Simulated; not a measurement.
AlBW:

```
W Al B
1.0
     1.60298   -6.95870    0.00000
     1.60298    6.95870    0.00000
     0.00000    0.00000    3.10445
W Al B
2 2 2
Direct
  0.90958 0.09042 0.25000
  0.09042 0.90958 0.75000
  0.30014 0.69986 0.75000
  0.69986 0.30014 0.25000
  0.46548 0.53452 0.75000
  0.53452 0.46548 0.25000
```

The cell comes from a database or a generator and needn't be the stable form of this composition.

Base run:

```yaml
Program: an electronic-structure code
Functional: PBEsol
Potentials_or_basis: built-in PAW
Cutoff: "420 eV (not typed: the program's choice for these potentials)"
k_mesh: 9 × 9 × 9
Occupations: fermi-dirac, width 0.05 eV
Spin: no spin polarisation
```

Its results: band gap on the k mesh none (metal or under the smearing width); pressure -1.6 GPa; largest force 0.161 eV/Å.

Task: The run is repeated on the same cell with these changes: functional from PBEsol to PBE; potentials or basis from built-in PAW to PseudoDojo standard (PBE files) with NC; cutoff from 420 eV (not typed: the program's choice for these potentials) to 1116 eV (not typed: the program's choice for these potentials). What comes out?

Result: Band gap on the k mesh none (metal or under the smearing width); pressure 3.7 GPa; largest force 0.096 eV/Å.

Caveats: spin-orbit coupling is left out, which moves the levels of the heavy elements; the PAW data sets come from PBE, with cores solved anew for the run's functional, which leaves a small shift of forces and pressure (some runs).

Wall time of the runs with 6 atoms in the input: PBEsol band structure, 14 s; PBE band structure, 55 s. They ran on 2 threads of Arm Neoverse V2. Launch command: `dft run input.yaml --threads 2 --pin off --max-ram 5632MiB --backend cpu --events-out ev --progress --plain --runs-dir out`. The times give a sense of scale, and aren't a controlled comparison. The hosts were shared, so the times are rough. The program was a development build.
